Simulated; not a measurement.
## RuB2

Method: PBE with spin–orbit coupling; two-component spinors; PAW, 420 eV, Γ-centred 10×6×8 mesh, 0.05 eV Gaussian smearing. The datasets are the program's generated set soft_2.

```xyz
6
Lattice="2.8740 0.0000 0.0000 0.0000 4.6559 0.0000 0.0000 0.0000 4.0522" Properties=species:S:1:pos:R:3 pbc="T T T"
B     0.0000    3.7468    1.4732
B     0.0000    0.9091    1.4732
B     1.4370    1.4188    2.5790
B     1.4370    3.2370    2.5790
Ru    0.0000    0.0000    3.4355
Ru    1.4370    2.3279    0.6167
```

The chain of runs began from a cell as deposited in COD, expanded in volume.

The run above is the reference. The same cell was run again with other input settings; several of them aren't fit for production, so the rows show the settings' effect and aren't properties of the material.

```tsv
keys changed	outcome	ΔE (meV/atom)	P (GPa)	gap on the mesh (eV)	cell moment (μB)	largest force component (eV/Å)	SCF iterations	rough core-seconds	new warnings
none (reference)	converged	0.0	0.0	metal	0.00 (no moment typed)	0.002	–	–	–
basis.ecutwfc: 420 → "350 eV"; hamiltonian.xc: "pbe" → "lda"	converged	–	-11.9	metal	0.00 (no moment typed)	0.200	9	70	cutoff below recommended
scf.convergence.dr2_threshold: 0.0001	converged	0.0	0.0	metal	0.00 (no moment typed)	0.004	7	50	force scf threshold loose; stress scf threshold loose
kpoints.mp_grid.grid: [10, 6, 8] → [8, 5, 6]; basis.ecutwfc: 420 → "200 eV"	converged	3330.6	-7.1	metal	0.00 (no moment typed)	1.460	9	11	cutoff below recommended
hamiltonian.hubbard: {"sites": [{"species": "Ru", "l": "d", "u_eff": 4.0}], "double_counting": "fll"}; scf.lower_state_search: "standard"	converged	–	0.2	metal	0.00 (no moment typed)	0.173	9	110	filled band counts differ across k points
scf.initial_density.chi_scale: 0.1	converged	0.0	0.0	metal	0.00 (no moment typed)	0.002	10	60	–
scf.lower_state_search: "light"	converged	0.0	0.0	metal	0.00 (no moment typed)	0.002	10	60	–
```

ΔE is the energy with the smearing extrapolated to zero. It is left out where the change alters the Hamiltonian or the spin treatment. The varied runs start from atomic densities (corrected by the program's trained start where that serves), with the default search for lower states unless a row changes it.

(1) What happens with these changes: kpoints.mp_grid.grid: [10, 6, 8] → [8, 5, 6]; scf.eigensolver.kind: "davidson"; basis.precision: "f64"?

(2) What happens with these changes: kpoints.mp_grid.shift: [0.5, 0.5, 0.5]; basis.ecutwfc: 420 → "58.8 Ry"; scf.occupations.method: "gaussian" → "methfessel_paxton"; scf.occupations.width: 0.05 → 0.01?

Answers:

(1) outcome converged, ΔE (meV/atom) -0.7, P (GPa) 0.0, gap on the mesh (eV) metal, cell moment (μB) 0.00 (no moment typed), largest force component (eV/Å) 0.070, SCF iterations 9, rough core-seconds 80.

(2) outcome converged, ΔE (meV/atom) -2.8, P (GPa) -0.1, gap on the mesh (eV) metal, cell moment (μB) 0.00 (no moment typed), largest force component (eV/Å) 0.028, SCF iterations 10, rough core-seconds 70.

Changing scf.initial_density.chi_scale only steers the path to self-consistency, so the energy stays within 0.5 meV/atom.

1 further run (cut off, refused for memory, with changed atoms or starts, or in doubt) is left out.

Hardware for the timed runs behind this: 4 threads of Arm Neoverse V2. The hosts were shared with other jobs. The program was a development build.
